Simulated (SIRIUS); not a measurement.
MgTe: equation of state with PBEsol

The system is MgTe.

```
CELL_PARAMETERS angstrom
0.00000 2.97240 2.97240
2.97240 0.00000 2.97240
2.97240 2.97240 0.00000
ATOMIC_POSITIONS crystal
Te 0.50000 0.50000 0.50000
Mg 0.00000 0.00000 0.00000
```

The cell comes from a database or a generator and needn't be the stable form of this composition.

```
Program             : SIRIUS 7.12.0
Task                : equation of state
Functional          : PBEsol
Potentials or basis : all-electron FP-LAPW
Cutoff              : 158 eV
Basis               : apw+lo standard
k mesh              : 8 × 8 × 8
Occupations         : fermi-dirac, width 0.05 eV
Spin                : no spin polarisation
```

```json
{"Equilibrium volume": "25.74 Å³/atom", "Bulk modulus": "50 GPa", "Pressure derivative of the bulk modulus": "4.3 (rough: it moves with the points fitted)"}
```

Energy against volume, from the lowest point:
```
volume (Å³/atom)  energy (meV/atom)
          24.686               7.30
          25.211               1.94
          25.736               0.00
          26.262               1.60
          26.787               6.49
          27.312              13.75
          27.837              23.61
```

All runs of the series together: 6.4 min on 1 thread of Arm Neoverse V1, with other jobs on the host.

The run has no spin-orbit coupling, so splittings on Te are missing.
